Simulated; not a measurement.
# CrAgO2 (R-3m): a series of runs

One crystal, CrAgO2, is run at these levels: PBE; tasks: single point.

Program: an electronic-structure code. These are calculated values, not measurements. Logs are shortened: lines on timing, memory, paths and dates and some standing lists are left out, and cuts for length are marked.

## (1) Starting point

It takes space group R-3m (No. 166, trigonal). Conventional cell: a = 2.985 Å, b = 2.985 Å, c = 18.510 Å, α = 90.00°, β = 90.00°, γ = 120.00°. Ag (site symmetry -3m) is surrounded by 2 O at 2.07 Å. Cr (site symmetry -3m) is surrounded by 6 O at 2.00 Å. O (site symmetry 3m) has 3 Cr at 2.00 Å and 1 Ag at 2.07 Å as nearest neighbours.

## (2) Single point, PBE, collinear spin, ferromagnetic start, 11.19 Å³/atom (volume scaled by 0.94)

input.yaml reads:

```yaml
crystal:
  lattice:
    - [1.4620322673, 0.8441047231, 6.0440462908]
    - [-1.4620322673, 0.8441047231, 6.0440462908]
    - [0.0, -1.6882094461, 6.0440462908]
  atoms:
    - { symbol: Ag, position: [0.0, 0.0, 0.0] }
    - { symbol: Cr, position: [0.5, 0.5, 0.5], spin: 3.0 }
    - { symbol: O, position: [0.8881, 0.8881, 0.8881] }
    - { symbol: O, position: [0.1119, 0.1119, 0.1119] }
kpoints:
  mp_grid: { grid: [10, 10, 10] }
scf:
  occupations: { method: fermi_dirac, width: 0.05 }
hamiltonian:
  xc: pbe
  pseudopotentials: { kind: all_electron, lapw: { basis_error: 0.001 } }
magnetization:
  spin_polarized: true
output:
  forces: true
  stress: true
  eigenvalues: true
```

Potentials or basis: all-electron LAPW, scalar-relativistic.

The run is started by

```console
> dft run input.yaml --threads 4 --pin off --max-ram 12288MiB --backend cpu --events-out ev --progress --plain --runs-dir out
```

What it wrote:

```text
Warning: RAYON_NUM_THREADS=4 ignored (pool sized by the plan → 4); use --threads N
LAPW: plane waves up to 10.515 Å⁻¹, error target 1.0e-3 eV per atom; small_component_spin mean_spin; O in spheres of 0.894 Å, 8 of its electrons in bands, Dirac shells []; Cr in spheres of 1.064 Å, 20 of its electrons in bands, Dirac shells []; Ag in spheres of 1.122 Å, 35 of its electrons in bands, Dirac shells [] (how accurate: hamiltonian.pseudopotentials.lapw.basis_error, Limitations)
Engine: dft, x86_64-unknown-linux-gnu
Pseudopotentials: kind: all_electron
Pseudopotential: Ag, LAPW, valence charge 35, lapw/all_electron/scalar/gaussian/Ag, Koelling and Harmon's equation, gaussian nucleus
Pseudopotential: Cr, LAPW, valence charge 20, lapw/all_electron/scalar/gaussian/Cr, Koelling and Harmon's equation, gaussian nucleus
Pseudopotential: O, LAPW, valence charge 8, lapw/all_electron/scalar/gaussian/O, Koelling and Harmon's equation, gaussian nucleus
Functional definition: PBE
  parameter kappa = 0.804
  parameter beta = 0.06672455060314922
  exchange = pbe_x(kappa = kappa, mu = beta*pi^2/3)
  correlation = pbe_c(beta = beta)
Crystal: 4 atoms, lattice volume = 44.754 Å³
Basis set: ecut = 421.2307228845553 eV, 873 PW (Γ), FFT grids on a1−a3, a2−a3, a3, exchange–correlation at level 2
Bands: 45, of which v1, the nominal top of the filled ones, is band 36 counted from 1 (35 counted from 0)
Symmetry: 12 space group operations
Space group: R-3m (ITA 166), of the structure as read, at distance tolerance 3.6e-5 Å
Magnetic group: BNS 166.97 (UNI 1327), of the structure as read, at distance tolerance 3.6e-5 Å
k-points: 116 of 1000
Non-local potential: Ag, projectors of the file, none
Non-local potential: Cr, projectors of the file, none
Non-local potential: O, projectors of the file, none
Initial density: superposition of atomic densities (chi_scale 0.1, normalization cell, long waves kept (reshape's long-wave potential 0.80 eV rms))
Starting moments: Σ|m| = 3 μB on 1 of 4 sites
Initial wavefunctions: plane waves of lowest kinetic energy (no species holds an atomic orbital)
Functional: x = pbe(κ = 0.804, μ = 0.2195149727645171), c = pbe(β = 0.06672455060314922)
iter 1 solved again at ethr=1.32e-2 eV; its pass at ethr=1.00e-1 eV (dr2=9.39e0 eV) is discarded
SCF iter   1: F=—  HF=-177352.038059 eV  |F-HF|=—  |Δ(HF+E_count)|=         —  Δρ=7.19e-2 (↑6.30e-2 ↓7.19e-2)  dr2=9.40e0  dr2_m=5.67e-2  M=2.998 μB ∫|m|=3.024 μB  β_m=0.30  ethr=1.32e-2  ⟨swp⟩=2.0  Hψ=61783  notcnv=0
Mixer restart at iter 1: flushing history
preconditioner: auto → Resta (q_TF=auto, 2.946 Å⁻¹)  ε∞=5.5  [insulator: Δε(μ)=0.346 eV  Ē_g=14.023 eV  σ=0.050 eV  W_gap=0.90  n_scr=22 (ndim 8)  ℏωp=29.9 eV  f_vac=0.026  D(μ)=0.04/eV (n_scr^D=0)  ε∞_Penn≈5.5]
spin=Collinear: Resta preconditioning applied to the charge; magnetization (m = ρ↑ − ρ↓) channel mixes plain (no charge-response kernel on spin).
SCF iter   2: F=—  HF=-177349.165286 eV  |F-HF|=—  |Δ(HF+E_count)|=    2.87e0  Δρ=3.29e-2 (↑2.21e-2 ↓3.29e-2)  dr2=1.83e0  dr2_m=4.35e-2  M=3.000 μB ∫|m|=3.050 μB  β_m=0.34  ethr=1.32e-2  ⟨swp⟩=2.0  Hψ=29027  notcnv=0
SCF iter   3: F=—  HF=-177349.036808 eV  |F-HF|=—  |Δ(HF+E_count)|=   1.28e-1  Δρ=1.88e-2 (↑1.20e-2 ↓1.88e-2)  dr2=6.11e-1  dr2_m=1.62e-2  M=3.000 μB ∫|m|=3.046 μB  β_m=0.59  ethr=2.58e-3  ⟨swp⟩=2.1  Hψ=32034  notcnv=0
iter 4 solved again at ethr=4.98e-5 eV; its pass at ethr=8.61e-4 eV (dr2=3.54e-2 eV) is discarded
SCF iter   4: F=—  HF=-177349.047874 eV  |F-HF|=—  |Δ(HF+E_count)|=         —  Δρ=4.08e-3 (↑4.08e-3 ↓4.05e-3)  dr2=3.54e-2  dr2_m=1.06e-4  M=3.000 μB ∫|m|=3.036 μB  β_m=0.57  ethr=4.98e-5  ⟨swp⟩=2.0  Hψ=53360  notcnv=0
the basis was enlarged: its passes take 1.7 MiB over the memory plan, 4 of 4 planned eigensolver slots
SCF iter   5: F=—  HF=-177349.041104 eV  |F-HF|=—  |Δ(HF+E_count)|=   6.77e-3  Δρ=1.67e-3 (↑1.67e-3 ↓1.47e-3)  dr2=4.53e-3  dr2_m=4.50e-5  M=3.000 μB ∫|m|=3.034 μB  β_m=0.61  ethr=4.98e-5  ⟨swp⟩=2.0  Hψ=30206  notcnv=0
SCF iter   6: F=—  HF=-177349.042521 eV  |F-HF|=—  |Δ(HF+E_count)|=   1.42e-3  Δρ=8.46e-4 (↑8.46e-4 ↓6.63e-4)  dr2=1.01e-3  dr2_m=4.52e-5  M=3.000 μB ∫|m|=3.032 μB  β_m=0.62  ethr=6.39e-6  ⟨swp⟩=2.0  Hψ=30552  notcnv=0
SCF iter   7: F=—  HF=-177349.042516 eV  |F-HF|=—  |Δ(HF+E_count)|=   4.99e-6  Δρ=1.58e-4 (↑1.58e-4 ↓1.43e-4)  dr2=3.83e-5  dr2_m=6.71e-7  M=3.000 μB ∫|m|=3.032 μB  β_m=0.79  ethr=1.43e-6  ⟨swp⟩=2.0  Hψ=29838  notcnv=0
SCF iter   8: F=—  HF=-177349.042543 eV  |F-HF|=—  |Δ(HF+E_count)|=   2.74e-5  Δρ=4.91e-5 (↑4.54e-5 ↓4.91e-5)  dr2=4.15e-6  dr2_m=1.08e-7  M=3.000 μB ∫|m|=3.032 μB  β_m=0.90  ethr=5.40e-8  ⟨swp⟩=3.0  Hψ=30758  notcnv=0
SCF iter   9: F=—  HF=-177349.042545 eV  |F-HF|=—  |Δ(HF+E_count)|=   1.69e-6  Δρ=1.62e-5 (↑1.62e-5 ↓1.55e-5)  dr2=4.37e-7  dr2_m=2.75e-9  M=3.000 μB ∫|m|=3.032 μB  β_m=0.95  ethr=5.85e-9  ⟨swp⟩=3.0  Hψ=31361  notcnv=0
SCF iter  10: F=-177349.042545 eV  HF=-177349.042545 eV  |F-HF|=2.51e-8  |Δ(HF+E_count)|=   1.98e-7  Δρ=3.54e-6 (↑3.54e-6 ↓3.41e-6)  dr2=2.64e-8  dr2_m=4.05e-11  M=3.000 μB ∫|m|=3.032 μB  ethr=6.15e-10  ⟨swp⟩=3.0  Hψ=30824  notcnv=0
SCF 1 converged in 10 iterations: F = -177349.042545 eV  dr2 = 2.64e-8
the search or the solves at the SCF's close seem to have found levels that the self-consistency loop had missed (the run counts 2). By its estimate they hold under 1e-12 electrons; where the run keeps them, the occupations were computed again with them
SCF converged after 10 iterations
Magnetization: 3.0000 μB (37.0000 up, 34.0000 down)
Absolute magnetization: 3.0317 μB (∫|ρ↑−ρ↓|)
Spin contamination: 0.0155 ħ² per cell (⟨S²⟩ above its minimum at these occupations)
Per-site moments (μB) at R_I (Å): [(0.03221620140169179, 1.1221798217284906), (2.6046143522871983, 1.0644482879772657), (0.022916921477329488, 0.8941668138224012), (0.022916921477329488, 0.8941668138224012)]
Free energy (F): -177349.042545 eV
Harris-Foulkes:  -177349.042545 eV  (|F-HF|=2.51e-8)
Internal energy: -177349.042530 eV  (E = F + TS)
E sigma→0 (E₀):  -177349.042537 eV
Entropy (-TS):   -0.000015 eV (-0.004 meV/atom)
Fermi energy:    15.438891 eV
--- Per-component energies (eV) ---
  E_band       = -12293.232895
  E_kinetic    = 184280.865343
  E_xc         = -5863.709904
  E_electrostatic = -355766.197969  (all electrons and nuclei)
  E_smearing   = -0.000015  (= −TS)
  E_closure    = 0.000000  (closes the sum)
  E_atoms      = -177321.634783  (free atoms, spherical and without spin; not in F)
  Σ components = -177349.042545   (vs F -177349.042545, Δ=0.00e0)
  Basis errors (estimates in eV, not in F): energy 4.8e-4 per atom: plane waves 4.3e-4 (2.5e-4 summed), levels above the bands 6.7e-113, relativity 4.2e-8, radial functions 4.8e-5, core shells 6.5e-7; eigenvalues (radial functions only) 2.7e-5; not estimated: angular momenta, meshes, grids; target (lapw.basis_error) 1.0e-3; muffin-tin radii O 0.894 Å, Cr 1.064 Å, Ag 1.122 Å
--- Forces (eV/Å), atoms counted from 1 ---
  atom   1  Ag     0.00000000     0.00000000     0.00000000
  atom   2  Cr     0.00000000     0.00000000    -0.00000000
  atom   3  O      0.00000000    -0.00000000    -0.34727662
  atom   4  O      0.00000000     0.00000000     0.34727662
  max |Σ_I F_I| component: 4.77e-31 eV/Å
--- Stress (GPa, compression-positive) ---
       14.615770       0.000000       0.000000
        0.000000      14.615770       0.000000
        0.000000       0.000000      21.627948
  P = ⅓ Tr σ = 16.9532 GPa (169.532 kbar)
--- Band table (eV; the first three rows and the last of 232) ---
  k-point 0 ↑: bands = ["-543.7658", "-543.7617", "-543.7617", "-539.1551", "-539.1551", "-539.0201", "-491.6598", "-491.6598", "-340.3431", "-340.3431", "-340.2399", "-340.2347", "-340.2347", "-77.0560", "-57.9631", "-40.6084", "-40.4629", "-40.4629", "-29.3267", "-29.2307", "-29.2307", "-5.5860", "-3.9356", "6.3270", "8.7859", "8.8375", "8.8375", "10.3510", "10.3510", "10.7837", "11.4133", "11.4133", "12.0857", "12.0857", "13.7698", "13.7698", "13.9510", "16.6797", "18.1294", "18.1294", "20.6111", "23.4057", "26.1139", "31.0313", "32.2312"]
  k-point 1 ↑: bands = ["-543.7658", "-543.7617", "-543.7617", "-539.1551", "-539.1551", "-539.0201", "-491.6598", "-491.6598", "-340.3431", "-340.3431", "-340.2399", "-340.2347", "-340.2347", "-77.0551", "-57.9606", "-40.6072", "-40.4733", "-40.4656", "-29.3226", "-29.2529", "-29.2355", "-5.4764", "-3.9504", "6.4570", "8.5460", "8.9061", "8.9786", "10.2755", "10.4791", "10.9940", "11.3575", "11.3642", "11.5594", "11.8601", "13.9160", "14.0157", "14.0205", "16.8088", "17.8260", "18.0724", "21.1103", "23.6915", "26.5546", "30.3423", "31.1247"]
  k-point 2 ↑: bands = ["-543.7658", "-543.7617", "-543.7617", "-539.1551", "-539.1551", "-539.0201", "-491.6598", "-491.6598", "-340.3431", "-340.3431", "-340.2399", "-340.2347", "-340.2347", "-77.0527", "-57.9541", "-40.6041", "-40.5003", "-40.4724", "-29.3141", "-29.3086", "-29.2481", "-5.1794", "-3.9916", "6.8008", "8.0851", "9.0817", "9.3267", "10.0197", "10.5632", "10.8044", "11.0397", "11.0452", "11.6671", "11.7072", "14.0146", "14.2497", "14.4088", "16.9318", "17.4933", "17.9595", "22.1542", "24.4184", "27.5440", "28.2299", "29.4343"]
  k-point 115 ↓: bands = ["-542.9217", "-542.9217", "-542.8972", "-539.1510", "-539.1510", "-539.0170", "-491.6452", "-491.6452", "-340.3377", "-340.3377", "-340.2326", "-340.2326", "-340.2323", "-77.0405", "-55.0511", "-40.5869", "-40.4492", "-40.4492", "-26.4205", "-26.3920", "-26.3920", "-5.3159", "-4.0783", "8.0645", "8.6376", "9.0437", "9.5537", "9.5537", "10.3783", "10.3783", "10.6156", "10.6156", "12.9049", "12.9049", "16.8196", "16.8196", "17.5749", "17.7366", "19.2348", "19.2348", "19.8194", "24.0688", "27.0627", "31.3728", "33.2364"]
```

Run time: 54 s. Hardware: 4 threads of Intel Xeon at 2.70GHz, shared host; peak memory 1.5 GiB.

Results:

| Item | Value |
| --- | --- |
| Free energy | -177349.0425 eV |
| Pressure | 17.0 GPa |
| Largest force | 0.347 eV/Å |
| Band gap on the k mesh | 0.63 eV, indirect (least direct gap 1.07 eV) |
| Net moment | 3.00 μB per cell |
| Absolute moment | 3.03 μB per cell |
| Site moments | Ag +0.03; Cr +2.60; O +0.02 μB |

Caveat: a cell with one magnetic atom can't hold antiferromagnetic order, which such compounds often take.

## (3) Single point, PBE, collinear spin, ferromagnetic start, 11.43 Å³/atom (volume scaled by 0.96)

input.yaml: that of step 2 with these lines changed.

```diff
@@ -2,5 +2,5 @@
   lattice:
-    - [1.4620322673, 0.8441047231, 6.0440462908]
-    - [-1.4620322673, 0.8441047231, 6.0440462908]
-    - [0.0, -1.6882094461, 6.0440462908]
+    - [1.4723286084, 0.8500493184, 6.0866113994]
+    - [-1.4723286084, 0.8500493184, 6.0866113994]
+    - [0.0, -1.7000986367, 6.0866113994]
   atoms:
```

Potentials or basis: all-electron LAPW, scalar-relativistic.

The run is started by

```console
> dft run input.yaml --threads 4 --pin off --max-ram 12288MiB --backend cpu --events-out ev --progress --plain --runs-dir out
```

Run time: 59 s. Hardware: 4 threads of Intel Xeon at 2.70GHz, shared host; peak memory 1.5 GiB.

The run converged. Its results:

```yaml
Free_energy: -177349.1290 eV
Pressure: 12.2 GPa
Largest_force: 0.438 eV/Å
Band_gap_on_the_k_mesh: 0.64 eV, indirect (least direct gap 1.04 eV)
Net_moment: 3.00 μB per cell
Absolute_moment: 3.04 μB per cell
Site_moments: Ag +0.03; Cr +2.62; O +0.02 μB
```

Caveat: a cell with one magnetic atom can't hold antiferromagnetic order, which such compounds often take.

## (4) Single point, PBE, collinear spin, ferromagnetic start, 11.66 Å³/atom (volume scaled by 0.98)

input.yaml: that of step 3 with these lines changed.

```diff
@@ -2,5 +2,5 @@
   lattice:
-    - [1.4723286084, 0.8500493184, 6.0866113994]
-    - [-1.4723286084, 0.8500493184, 6.0866113994]
-    - [0.0, -1.7000986367, 6.0866113994]
+    - [1.4824829197, 0.8559119128, 6.1285893563]
+    - [-1.4824829197, 0.8559119128, 6.1285893563]
+    - [0.0, -1.7118238254, 6.1285893563]
   atoms:
```

The run is started by

```console
> dft run input.yaml --threads 4 --pin off --max-ram 12288MiB --backend cpu --events-out ev --progress --plain --runs-dir out
```

It took 56 s on 4 threads of Intel Xeon at 2.70GHz, shared host; peak memory 1.5 GiB.

The run converged. Its results:

| Quantity | Value |
| --- | --- |
| Free energy | -177349.1890 eV |
| Pressure | 8.0 GPa |
| Largest force | 0.523 eV/Å |
| Band gap on the k mesh | 0.64 eV, indirect (least direct gap 1.02 eV) |
| Net moment | 3.00 μB per cell |
| Absolute moment | 3.05 μB per cell |
| Site moments | Ag +0.03; Cr +2.64; O +0.01 μB |

Caveat: a cell with one magnetic atom can't hold antiferromagnetic order, which such compounds often take.

## (5) Single point, PBE, collinear spin, ferromagnetic start, 11.90 Å³/atom

input.yaml: that of step 4 with these lines changed.

```diff
@@ -2,5 +2,5 @@
   lattice:
-    - [1.4824829197, 0.8559119128, 6.1285893563]
-    - [-1.4824829197, 0.8559119128, 6.1285893563]
-    - [0.0, -1.7118238254, 6.1285893563]
+    - [1.4925, 0.8616952768, 6.17]
+    - [-1.4925, 0.8616952768, 6.17]
+    - [0.0, -1.7233905535, 6.17]
   atoms:
```

The run is started by

```console
> dft run input.yaml --threads 4 --pin off --max-ram 12288MiB --backend cpu --events-out ev --progress --plain --runs-dir out
```

It took 57 s on 4 threads of Intel Xeon at 2.70GHz, shared host; peak memory 1.5 GiB.

The run converged. Its results:

- Free energy: -177349.2253 eV
- Pressure: 4.3 GPa
- Largest force: 0.601 eV/Å
- Band gap on the k mesh: 0.64 eV, indirect (least direct gap 1.00 eV)
- Net moment: 3.00 μB per cell
- Absolute moment: 3.06 μB per cell
- Site moments: Ag +0.03; Cr +2.66; O +0.01 μB

Caveat: a cell with one magnetic atom can't hold antiferromagnetic order, which such compounds often take.

## (6) Single point, PBE, collinear spin, ferromagnetic start, 12.14 Å³/atom (volume scaled by 1.02)

input.yaml: that of step 5 with these lines changed.

```diff
@@ -2,5 +2,5 @@
   lattice:
-    - [1.4925, 0.8616952768, 6.17]
-    - [-1.4925, 0.8616952768, 6.17]
-    - [0.0, -1.7233905535, 6.17]
+    - [1.502384394, 0.8674020343, 6.210862118]
+    - [-1.502384394, 0.8674020343, 6.210862118]
+    - [0.0, -1.7348040686, 6.210862118]
   atoms:
```

Potentials or basis: all-electron LAPW, scalar-relativistic.

The run is started by

```console
> dft run input.yaml --threads 4 --pin off --max-ram 12288MiB --backend cpu --events-out ev --progress --plain --runs-dir out
```

Run time: 63 s. Hardware: 4 threads of Intel Xeon at 2.70GHz, shared host; peak memory 1.5 GiB.

Results (log left out):

```yaml
Free_energy: -177349.2403 eV
Pressure: 0.9 GPa
Largest_force: 0.674 eV/Å
Band_gap_on_the_k_mesh: 0.63 eV, indirect (least direct gap 0.98 eV)
Net_moment: 3.00 μB per cell
Absolute_moment: 3.07 μB per cell
Site_moments: Ag +0.03; Cr +2.67; O +0.00 μB
```

Caveat: a cell with one magnetic atom can't hold antiferromagnetic order, which such compounds often take.

## (7) Single point, PBE, collinear spin, ferromagnetic start, 12.38 Å³/atom (volume scaled by 1.04)

input.yaml: that of step 6 with these lines changed.

```diff
@@ -2,5 +2,5 @@
   lattice:
-    - [1.502384394, 0.8674020343, 6.210862118]
-    - [-1.502384394, 0.8674020343, 6.210862118]
-    - [0.0, -1.7348040686, 6.210862118]
+    - [1.5121404102, 0.8730346729, 6.2511935216]
+    - [-1.5121404102, 0.8730346729, 6.2511935216]
+    - [0.0, -1.7460693457, 6.2511935216]
   atoms:
```

The run is started by

```console
> dft run input.yaml --threads 4 --pin off --max-ram 12288MiB --backend cpu --events-out ev --progress --plain --runs-dir out
```

Run time: 70 s. Hardware: 4 threads of Intel Xeon at 2.70GHz, shared host; peak memory 1.5 GiB.

Results (log left out):

```yaml
Free_energy: -177349.2364 eV
Pressure: -2.1 GPa
Largest_force: 0.742 eV/Å
Band_gap_on_the_k_mesh: 0.63 eV, indirect (least direct gap 0.96 eV)
Net_moment: 3.00 μB per cell
Absolute_moment: 3.08 μB per cell
Site_moments: Ag +0.02; Cr +2.69; O -0.00 μB
```

Caveat: a cell with one magnetic atom can't hold antiferromagnetic order, which such compounds often take.

## (8) Single point, PBE, collinear spin, ferromagnetic start, 12.62 Å³/atom (volume scaled by 1.06)

input.yaml: that of step 7 with these lines changed.

```diff
@@ -2,5 +2,5 @@
   lattice:
-    - [1.5121404102, 0.8730346729, 6.2511935216]
-    - [-1.5121404102, 0.8730346729, 6.2511935216]
-    - [0.0, -1.7460693457, 6.2511935216]
+    - [1.5217721375, 0.8785955532, 6.2910111143]
+    - [-1.5217721375, 0.8785955532, 6.2910111143]
+    - [0.0, -1.7571911064, 6.2910111143]
   atoms:
```

The run is started by

```console
> dft run input.yaml --threads 4 --pin off --max-ram 12288MiB --backend cpu --events-out ev --progress --plain --runs-dir out
```

Run time: 1.7 min. Hardware: 4 threads of Intel Xeon at 2.70GHz, shared host; peak memory 1.5 GiB.

Results (log left out):

```
Free energy            : -177349.2155 eV
Pressure               : -4.8 GPa
Largest force          : 0.805 eV/Å
Band gap on the k mesh : 0.63 eV, indirect (least direct gap 0.94 eV)
Net moment             : 3.00 μB per cell
Absolute moment        : 3.09 μB per cell
Site moments           : Ag +0.02; Cr +2.70; O -0.01 μB
```

Caveat: a cell with one magnetic atom can't hold antiferromagnetic order, which such compounds often take.
